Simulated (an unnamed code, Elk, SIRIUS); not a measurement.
# Ir: programs and potentials compared

```xyz
1
Lattice="0.0000 1.9156 1.9156 1.9156 0.0000 1.9156 1.9156 1.9156 0.0000" Properties=species:S:1:pos:R:3 pbc="T T T"
Ir    0.0000    0.0000    0.0000
```

Alike in all runs: task equation of state; functional PBEsol; k mesh 12 × 12 × 12; occupations fermi-dirac, width 0.05 eV; no spin polarisation; no spin-orbit coupling.

| program and potentials | plane-wave cutoff (eV) | notes | equilibrium volume (Å³/atom) | bulk modulus (GPa) |
| --- | --- | --- | --- | --- |
| SIRIUS, all-electron FP-LAPW, apw+lo standard | - | - | 14.03 | 386.8 |
| Elk, all-electron APW+lo, large basis | - | - | ? | ? |
| unnamed code, all-electron LAPW, scalar-relativistic | - | - | 14.03 | 387.4 |

Q: Estimate from the other rows what the run with Elk, all-electron APW+lo, large basis gave.

A: Equilibrium volume 14.04 Å³/atom; bulk modulus 387.1 GPa. The other rows, which needn't bracket it: equilibrium volume 14.03; bulk modulus 386.8 to 387.4.

Time and hardware: 3 timed runs behind this took 1.7 to 6.3 min of wall time each, on 1 to 2 threads of various Arm Neoverse and Intel Xeon processors. The hosts were shared with other jobs. The unnamed code was a development build.
